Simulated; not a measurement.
# BiRh

```
Bi Rh
1.0
     4.09400    0.00000    0.00000
    -2.04700    3.54551    0.00000
     0.00000    0.00000    5.66300
Bi Rh
2 2
Direct
  0.33333 0.66667 0.25000
  0.66667 0.33333 0.75000
  0.00000 0.00000 0.00000
  0.00000 0.00000 0.50000
```

Atom numbers follow the list: Bi1, Bi2, Rh3, Rh4.

The geometry is COD entry 9008914, unchecked; take it as a test cell.

Spin–orbit coupling is left out, though it moves levels of the heavy atoms by tenths of an eV or more.

Methods: DFT, PBE, all-electron LAPW, scalar-relativistic; DFT, PBE, PAW with the program's default frozen-core files, scalar-relativistic.

For LAPW: a Γ-centred 12×12×7 k mesh, Fermi–Dirac smearing of 0.03 eV, basis error target 1 meV/atom, no spin polarisation. PAW takes a cutoff of 420 eV at this cell. The runs share mesh, smearing and spin set-up. Values come from LAPW unless marked.

| Quantity | Value |
| --- | --- |
| Bader charges (from the PAW run) | Bi1 +0.50, Rh3 -0.50 e |
| Volume per atom | 20.55 Å³ |

Problem. Give the computed value. Pressure at this cell.

Solution. 6.31 GPa.

Problem. Stress xx, yy, zz (compression positive): what does the calculation give?

Solution. 6.56, 6.56, 5.80 GPa.

Problem. Density of states at the Fermi level (0.2 eV bin): what does the calculation give?

Solution. 2.53 states/eV per cell.

Problem. Löwdin charges (with 0.24 e of the cell spilling out of the atomic basis, so their sizes and signs hang on that basis): what does the calculation give?

Solution. Bi1 0.18, Rh3 -0.07 e.

Problem. Band gap: what does the calculation give?

Solution. none: bands cross the Fermi level, a metal.

Timing: of two timed runs behind this (inputs of 4 atoms), the shorter took 25 s of wall time and the longer 1.9 min, on one thread (processor not recorded). Launch command: `dft run input.yaml --threads 1 --pin off --max-ram 3072MiB --backend cpu --events-out ev --progress --plain --runs-dir out`. The program was a development build.
